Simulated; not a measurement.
TlBi2:

```
Bi Tl
1.0
     5.70866    0.00000    0.00000
    -2.85433    4.94385    0.00000
     0.00000    0.00000    3.39376
Bi Tl
2 1
Cartesian
  0.0000 3.2959 1.6969
  2.8543 1.6479 1.6969
  0.0000 0.0000 0.0000
```

The cell is a database's computed one.

Base run:

- Program: an electronic-structure code
- Functional: PBE
- Potentials or basis: built-in PAW
- Cutoff: 420 eV (not typed: the program's choice for these potentials)
- k mesh: 5 × 5 × 6
- Occupations: fermi-dirac, width 0.05 eV
- Spin: spin-orbit coupling, no magnetisation

Its results: band gap on the k mesh none (metal or under the smearing width); pressure 1.5 GPa.

Problem. The run is repeated on the same cell with these changes: functional from PBE to LDA. What comes out?

Solution. Band gap on the k mesh none (metal or under the smearing width); pressure -2.5 GPa.

LDA binds more tightly than PBE, so the same cell stands under less pressure.

Caveats: the PAW data sets come from PBE, with cores solved anew for the run's functional, which leaves a small shift of forces and pressure (some runs).

Wall-clock times with 3 atoms in the input: PBE band structure with spin-orbit coupling, 49 s; LDA band structure with spin-orbit coupling, 55 s. They ran on 2 threads of Intel Xeon Platinum 8488C (Sapphire Rapids). The times give a sense of scale, and aren't a controlled comparison. The hosts were shared with other jobs. The program was a development build.
